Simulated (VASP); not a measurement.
# ZnO (P1) in VASP: notebook

ZnO is run at these levels: PBE+D3(BJ); tasks: single point.

Everything below comes from runs of VASP 6.6.1. Logs are shortened: lines on timing, memory, paths and dates and some standing lists are left out, and cuts for length are marked.

## (1) The cell of the first run

The typed cell holds 16 atoms: a = 6.217 Å, b = 6.217 Å, c = 6.217 Å, α = 60.00°, β = 60.00°, γ = 60.00°.

## (2) Single point, PBE+D3(BJ) (dynamics (nvt langevin) at 1200 K, volume x 1.04, from the last frame before)

File INCAR:

```
  PREC = Accurate
  ENCUT = 520
  EDIFF = 1E-7
  ISMEAR = -1
  SIGMA = 0.1034
  LREAL = Auto
  LASPH = T
  NELM = 80
  ALGO = Normal
  ISIF = 2
  LWAVE = F
  LCHARG = F
  GGA = PE
  IVDW = 12
  NBANDS = 86
```

File KPOINTS:

```
Automatic mesh
0
Gamma
  2 2 2
  0.5 0.5 0.5
```

File POSCAR:

```
ZnO
1.0
    0.0000000000      4.3959811267     -4.3959811267
   -4.3959811267      0.0000000000     -4.3959811267
   -4.3959811267      4.3959811267      0.0000000000
Zn O
8 8
Direct
    0.5025263841      0.5266711647      0.0108745917
    0.0032477391      0.4841217327      0.0375276861
    0.4743740794      0.0553392958      0.0138891634
   -0.0391341535      0.0099745651     -0.0013300785
    0.5198301435      0.5417401557      0.4423050154
    0.0394247598      0.5257139267      0.4623264844
    0.4561516399      0.0010332164      0.5319017377
    0.0089948066      0.0137832712      0.5007184828
    0.7494312203      0.7829964235      0.2058363023
    0.2722744856      0.7538891557      0.2506313081
    0.6937530922      0.2911576422      0.2553399270
    0.2341196357      0.2790652336      0.2435516598
    0.8087358425      0.7260867160      0.7261563251
    0.3017384429      0.7295257663      0.7273894969
    0.7907093775      0.2677241931      0.7219845601
    0.2748036138      0.2408876357      0.7565106410
```

Potentials or basis: VASP PAW PBE potentials, release 64 (Zn, O).

Command:

```sh
> cat potpaw_PBE.64/Zn/POTCAR potpaw_PBE.64/O/POTCAR > POTCAR
> mpirun -np 1 vasp_std > vasp.out
```

OUTCAR:

```text
PREC = Accurate
   ENCUT = 520
   EDIFF = 1E-7
   ISMEAR = -1
   LREAL = Auto
   LASPH = T
   NELM = 80
   ISIF = 2
   GGA = PE
   IVDW = 12
 IVDW          = 12

 ion  position               nearest neighbor table
   1  0.503  0.527  0.011-  11 1.93  10 2.05  14 2.16  13 2.26  12 2.27  15 2.41   5 2.79   6 2.84
                             7 2.98   3 3.01
   2  0.003  0.484  0.038-  12 1.92   9 2.10  11 2.25  13 2.25  16 2.31  14 2.41   5 2.78   3 2.80
                             8 2.90   6 2.90   4 3.04
   3  0.474  0.055  0.014-  12 1.99  16 2.03   9 2.08  10 2.24  15 2.35   2 2.80   4 2.85   5 2.95
                             8 2.97   1 3.01   7 3.01
   4  0.961  0.010  0.999-   9 1.93  15 2.00  11 2.37  16 2.42  14 2.46  10 2.49   3 2.85   8 2.95
                             6 2.98   7 2.99   2 3.04
   5  0.520  0.542  0.442-  10 1.94  11 1.95   9 2.07  14 2.10  16 2.42  15 2.42   2 2.78   1 2.79
                             3 2.95   6 2.98   7 2.98
   6  0.039  0.526  0.462-  10 2.03  13 2.05  12 2.06  15 2.23  16 2.34   9 2.41   1 2.84   2 2.90
                             7 2.97   5 2.98   4 2.98
   7  0.456  0.001  0.532-  14 1.91  16 2.07  12 2.26  11 2.33   9 2.42  13 2.45   8 2.84   6 2.97
                             5 2.98   1 2.98   4 2.99   3 3.01
   8  0.009  0.014  0.501-  15 2.09  12 2.16  13 2.17  10 2.24  14 2.30  11 2.47   7 2.84   2 2.90
                             4 2.95   3 2.97
   9  0.749  0.783  0.206-   4 1.93   5 2.07   3 2.08   2 2.10   6 2.41   7 2.42
  10  0.272  0.754  0.251-   5 1.94   6 2.03   1 2.05   3 2.24   8 2.24   4 2.49
  11  0.694  0.291  0.255-   1 1.93   5 1.95   2 2.25   7 2.33   4 2.37   8 2.47
  12  0.234  0.279  0.244-   2 1.92   3 1.99   6 2.06   8 2.16   7 2.26   1 2.27
  13  0.809  0.726  0.726-   6 2.05   8 2.17   2 2.25   1 2.26   7 2.45
  14  0.302  0.730  0.727-   7 1.91   5 2.10   1 2.16   8 2.30   2 2.41   4 2.46
  15  0.791  0.268  0.722-   4 2.00   8 2.09   6 2.23   3 2.35   1 2.41   5 2.42
  16  0.275  0.241  0.757-   3 2.03   7 2.07   2 2.31   6 2.34   4 2.42   5 2.42

  LATTYP: Found a face centered cubic cell.
 ALAT       =     8.7919622534

  Lattice vectors:

 A1 = (   0.0000000000,   4.3959811267,  -4.3959811267)
 A2 = (  -4.3959811267,   0.0000000000,  -4.3959811267)
 A3 = (  -4.3959811267,   4.3959811267,   0.0000000000)

Analysis of symmetry for initial positions (statically):
=====================================================================
 Subroutine PRICEL returns:
 Original cell was already a primitive cell.

 Routine SETGRP: Setting up the symmetry group for a
 face centered cubic supercell.

 Subroutine GETGRP returns: Found  1 space group operations
 (whereof  1 operations were pure point group operations)
 out of a pool of 48 trial point group operations.

The static configuration has the point symmetry C_1 .

Analysis of symmetry for dynamics (positions and initial velocities):
=====================================================================
 Subroutine PRICEL returns:
 Original cell was already a primitive cell.

 Routine SETGRP: Setting up the symmetry group for a
 face centered cubic supercell.

 Subroutine GETGRP returns: Found  1 space group operations
 (whereof  1 operations were pure point group operations)
 out of a pool of 48 trial point group operations.

The dynamic configuration has the point symmetry C_1 .

 Subroutine INISYM returns: Found  1 space group operations
 (whereof  1 operations are pure point group operations),
 and found     1 'primitive' translations

----------------------------------------------------------------------------------------

                                     Primitive cell

  volume of cell :     169.9016

  direct lattice vectors                    reciprocal lattice vectors
     0.000000000  4.395981127 -4.395981127     0.113740252  0.113740252 -0.113740252
    -4.395981127  0.000000000 -4.395981127    -0.113740252 -0.113740252 -0.113740252
    -4.395981127  4.395981127  0.000000000    -0.113740252  0.113740252  0.113740252

  length of vectors
     6.216856129  6.216856129  6.216856129     0.197003895  0.197003895  0.197003895

  position of ions in fractional coordinates (direct lattice)
     0.502526384  0.526671165  0.010874592
     0.003247739  0.484121733  0.037527686
     0.474374079  0.055339296  0.013889163
     0.960865846  0.009974565  0.998669922
     0.519830144  0.541740156  0.442305015
     0.039424760  0.525713927  0.462326484
[... 8 lines left out ...]
     0.790709378  0.267724193  0.721984560
     0.274803614  0.240887636  0.756510641

  ion indices of the primitive-cell ions
   primitive index   ion index
                 1           1
                 2           2
                 3           3
                 4           4
                 5           5
                 6           6
[... 8 lines left out ...]
                15          15
                16          16

----------------------------------------------------------------------------------------

 KPOINTS: Automatic mesh

Automatic generation of k-mesh.
 Grid dimensions read from file:
 generate k-points for:    2    2    2

 Generating k-lattice:

  Cartesian coordinates                     Fractional coordinates (reciprocal lattice)
     0.056870126  0.056870126 -0.056870126     0.500000000  0.000000000  0.000000000
    -0.056870126 -0.056870126 -0.056870126     0.000000000  0.500000000  0.000000000
    -0.056870126  0.056870126  0.056870126     0.000000000  0.000000000  0.500000000

  Length of vectors
     0.098501947  0.098501947  0.098501947

  Shift w.r.t. Gamma in fractional coordinates (k-lattice)
     0.500000000  0.500000000  0.500000000

 Subroutine IBZKPT returns following result:
 ===========================================

 Found     16 irreducible k-points:

 Following reciprocal coordinates:
            Coordinates               Weight
  0.250000  0.250000  0.250000      2.000000
  0.250000  0.000000  0.000000      2.000000
  0.000000  0.000000 -0.250000      2.000000
  0.000000  0.250000  0.000000      2.000000
 -0.250000  0.250000  0.250000      2.000000
  0.250000 -0.250000  0.250000      2.000000
[... 8 lines left out ...]
  0.000000  0.250000  0.500000      2.000000
  0.500000  0.250000  0.000000      2.000000
   k-points           NKPTS =     16   k-points in BZ     NKDIM =     16   number of bands    NBANDS=     86
   number of dos      NEDOS =    301   number of ions     NIONS =     16
   total plane-waves  NPLWV = 110592
   dimension x,y,z NGX =    48 NGY =   48 NGZ =   48
   dimension x,y,z NGXF=    96 NGYF=   96 NGZF=   96
   ions per type =               8   8
   NGX,Y,Z   is equivalent  to a cutoff of  12.84, 12.84, 12.84 a.u.
   NGXF,Y,Z  is equivalent  to a cutoff of  25.67, 25.67, 25.67 a.u.
 SYSTEM =  unknown system
   PREC   = accura    normal or accurate (medium, high low for compatibility)
   ISTART =      0    job   : 0-new  1-cont  2-samecut
   ICHARG =      2    charge: 1-file 2-atom 10-const
   ISPIN  =      1    spin polarized calculation?
   LNONCOLLINEAR =      F non collinear calculations
   LSORBIT =      F    spin-orbit coupling
   LASPH  =      T    aspherical Exc in radial PAW
   ENCUT  =  520.0 eV  38.22 Ry    6.18 a.u.  11.56 11.56 11.56*2*pi/ulx,y,z
   NELM   =     80;   NELMIN=  2; NELMDL= -5     # of ELM steps
   EDIFF  = 0.1E-06   stopping-criterion for ELM
   LREAL  =      T    real-space projection
   EDIFFG = 0.1E-05   stopping-criterion for IOM
   NSW    =      0    number of steps for IOM
   IBRION =     -1    ionic relax: 0-MD 1-quasi-New 2-CG
   NFREE  =      0    steps in history (QN), initial steepest desc. (CG)
   ISIF   =      2    stress and relaxation
   ISYM   =      2    0-nonsym 1-usesym 2-fastsym
   POTIM  = 0.5000    time-step for ionic-motion
   TEBEG  =    0.0;   TEEND  =   0.0 temperature during run
   PSTRESS=    0.0 pullay stress
   NELECT =     144.0000    total number of electrons
   NUPDOWN=      -1.0000    fix difference up-down
   EMIN   =  10.00;   EMAX   =-10.00  energy-range for DOS
   EFERMI =   0.00;   METHOD = LEGACY
   ISMEAR =    -1;   SIGMA  =   0.10  broadening in eV -4-tet -1-fermi 0-gaus
   EFERMI_NEDOS =   21; number of points for ismear=-14 and -15
   IALGO  =     38    algorithm
   IMIX   =      4    mixing-type and parameters
     AMIX     =   0.40;   BMIX     =  1.00
     AMIX_MAG =   1.60;   BMIX_MAG =  1.00
  volume/ion in A,a.u.               =      10.62        71.66
  Fermi-wavevector in a.u.,A,eV,Ry     =   1.549280  2.927714 32.657625  2.400268
  Thomas-Fermi vector in A             =   2.654109
   LORBIT       =      0    0 simple, 1 ext, 2 COOP (PROOUT), +10 PAW based schemes
   GGA     = PE    functional components
   LHFCALC =     F    Hartree Fock is set to
   AEXX    =    0.0000 exact exchange contribution
   IVDW    =    12    specifies the selected vdW correction
   LEPSILON=     F    determine dielectric tensor
   LRPA    =     F    only Hartree local field effects (RPA)
 non-spin polarized calculation
  energy-cutoff  :      520.00
  volume of cell :      169.90
 maximum number of plane-waves:      4597
 NGX is ok and might be reduce to    48
   NGX = 23   NGY = 23   NGZ = 23

 number of electron     143.9999992 magnetization

 Free energy of the ion-electron system (eV)
  ---------------------------------------------------
  ext. energy  EPLUGINS =         0.00000000
  ---------------------------------------------------
  free energy    TOTEN  =       -66.94855364 eV

  energy without entropy =      -66.94808131  energy(sigma->0) =      -66.94831747

 E-fermi :   2.9578     XC(G=0): -11.8037

 val. band max:        2.0762970848   @ k =   0.2500   0.0000   0.5000
 cond. band min:       3.7381426262   @ k =   0.0000   0.2500   0.0000
 fundamental gap:      1.6618455415
 Fermi energy:         2.9577998767

 k-point     1 :       0.2500    0.2500    0.2500
  band No.  band energies     occupation
      1     -16.4936      2.00000
      2     -15.8321      2.00000
      3     -15.5407      2.00000
      4     -15.1213      2.00000
      5     -15.0326      2.00000
      6     -14.5341      2.00000
[... 76 lines left out ...]
     83      10.0444      0.00000
     84      10.7537      0.00000

 k-point     2 :       0.2500    0.0000    0.0000
  band No.  band energies     occupation
      1     -16.4919      2.00000
      2     -15.8513      2.00000
      3     -15.5134      2.00000
      4     -15.1374      2.00000
      5     -15.0268      2.00000
      6     -14.5458      2.00000
[... 1207 lines left out ...]
     83      10.5578      0.00000
     84      10.6773      0.00000

 k-point    16 :       0.5000    0.2500    0.0000
  band No.  band energies     occupation
      1     -16.3806      2.00000
      2     -15.8282      2.00000
      3     -15.6135      2.00000
      4     -15.1447      2.00000
      5     -15.0618      2.00000
      6     -14.5373      2.00000
[... 76 lines left out ...]
     83      10.4192      0.00000
     84      11.0666      0.00000
 [bands above 84 left out]

------------------------ aborting loop because EDIFF is reached ----------------------------------------

 Edisp (eV)   -4.01087

 E8    (eV) :    -1.5065

  FORCE on cell =-STRESS in cart. coord.  units (eV):
  Direction    XX          YY          ZZ          XY          YZ          ZX
  --------------------------------------------------------------------------------------
  -------------------------------------------------------------------------------------
  Total      -1.39841    -0.67675    -3.32643     1.21042    -0.50674     0.12851
  in kB     -13.18704    -6.38176   -31.36838    11.41430    -4.77861     1.21183
  external pressure =      -16.98 kB  Pullay stress =        0.00 kB

 VOLUME and BASIS-vectors are now :
 -----------------------------------------------------------------------------
  energy-cutoff  :      520.00
  volume of cell :      169.90
      direct lattice vectors                 reciprocal lattice vectors
     0.000000000  4.395981127 -4.395981127     0.113740252  0.113740252 -0.113740252
    -4.395981127  0.000000000 -4.395981127    -0.113740252 -0.113740252 -0.113740252
    -4.395981127  4.395981127  0.000000000    -0.113740252  0.113740252  0.113740252

 POSITION                                       TOTAL-FORCE (eV/Angst)
 -----------------------------------------------------------------------------------
     -2.36304      2.25690     -4.52433         1.240777     -1.387617     -1.190398
     -2.29316      0.17925     -2.14247         1.076943     -2.636102     -0.384680
     -0.30433      2.14640     -2.32861         1.721629     -0.605092     -0.404611
     -4.43398      8.61408     -4.26780        -0.342227      0.315509     -1.733199
     -4.32584      4.22953     -4.66664        -1.213475      2.005483      1.066908
     -4.34341      2.20569     -2.48434        -1.563160      0.653062      1.235182
[... 8 lines left out ...]
     -4.35074      6.64977     -4.65285         0.412132     -0.209812      0.409056
     -4.38454      4.53364     -2.26697        -0.106083      0.173047      0.637540
 -----------------------------------------------------------------------------------
    total drift:                               -0.002841     -0.004312      0.007609

  FREE ENERGIE OF THE ION-ELECTRON SYSTEM (eV)
  ---------------------------------------------------
  free  energy   TOTEN  =       -70.9594264641 eV

  energy  without entropy=      -70.9589541285  energy(sigma->0) =      -70.95919030
```

Wall time 13 min (1 thread of Intel Xeon 6975P-C, shared host); peak memory 0.39 GiB.

Results:

```
Free energy                : -70.9594 eV
Pressure                   : -1.7 GPa
Largest force              : 2.873 eV/Å
Band gap on the k mesh     : 1.66 eV, indirect (least direct gap 1.69 eV)
Dispersion energy per atom : -0.251 eV
```

Forces in eV/Å, atoms in the order of the input:
```
Zn   1.241 -1.388 -1.190
Zn   1.077 -2.636 -0.385
Zn   1.722 -0.605 -0.405
Zn  -0.342  0.316 -1.733
Zn  -1.213  2.005  1.067
Zn  -1.563  0.653  1.235
Zn  -0.510  1.118 -1.701
Zn  -0.234 -0.042  1.564
O   -0.312  0.286  0.153
O   -0.731 -1.879 -0.256
O    1.563  1.549  0.061
O   -0.176  0.843  0.184
O   -0.403 -0.257 -0.288
O   -0.424  0.073  0.648
O    0.412 -0.210  0.409
O   -0.106  0.173  0.638
```

Stress tensor (GPa, compression positive):
```
-1.32  1.14  0.12
 1.14 -0.64 -0.48
 0.12 -0.48 -3.14
```

Caveat: the k points lie up to 0.62 Å⁻¹ apart; forces of over 1 eV/Å act on the atoms, so gaps and moduli don't describe the material at rest. A k mesh can miss the band edges.

(Part 1 of 2 ends here.)
